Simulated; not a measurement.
**InHg: strain and displacement**

```xyz
2
Lattice="1.7860 1.0311 4.3893 -1.7860 1.0311 4.3893 0.0000 -2.0623 4.3893" Properties=species:S:1:pos:R:3 pbc="T T T"
In    0.0000    0.0000    6.5840
Hg    0.0000    0.0000    0.0000
```

Atom numbers follow the list: In1, Hg2.

The conventional cell has a = 3.572 Å, b = 3.572 Å, c = 13.168 Å, α = 90.00°, β = 90.00°, γ = 120.00°. In (atom 1) has 6 Hg at 3.01 Å as nearest neighbours. Hg (atom 2) has 6 In at 3.01 Å as nearest neighbours.

The cell is COD entry 2106113, as deposited and not checked against the literature; nothing was relaxed.

Spin–orbit coupling is left out, though it moves levels of the heavy atoms by tenths of an eV or more.

These are results of DFT, PBE, all-electron LAPW, scalar-relativistic, not measurements.

Numerical set-up: a Γ-centred 11×11×11 k mesh, Fermi–Dirac smearing of 0.05 eV, basis error target 1 meV/atom, no spin polarisation.

The unchanged cell is at 4.59 GPa.

In a metal, stresses and small energies carry noise from the k mesh.

x, y and z are the Cartesian axes of the cell as listed; fractional coordinates follow a strain, and an engineering shear is twice the off-diagonal strain component.

With this change (z strained by +2 % at fixed volume), what becomes of the energy and stress?

Energy change under 1 meV/atom; stress change (xx, yy, zz, yz, xz, xy) 0.20, 0.20, -0.99, 0.00, 0.00, 0.00 GPa, compression positive.

With this change (atom 1 (In) moved by (0.1414, 0.1414, 0.0000) Å), what becomes of the energy and stress and forces?

Energy change +13 meV/atom; stress change (xx, yy, zz, yz, xz, xy) 0.08, 0.06, 0.78, 0.00, -0.53, -0.02 GPa, compression positive; change of the force on In1 (-0.180, -0.180, 0.013) eV/Å.

What force constant does this one finite step give for In1 along its displacement (all its periodic images move with it)?

k = −ΔF·u/|u|² = 1.27 eV/Å², so the force pulls the atom back.

Time and hardware: 3 timed runs behind this (inputs of 2 atoms) took 52 s to 8.6 min of wall time each, on one thread of Arm Neoverse V1. Launch command: `dft run input.yaml --threads 1 --pin off --max-ram 2048MiB --backend cpu --events-out ev --progress --plain --runs-dir out`. The hosts were shared, so the times are rough. The program was a development build.
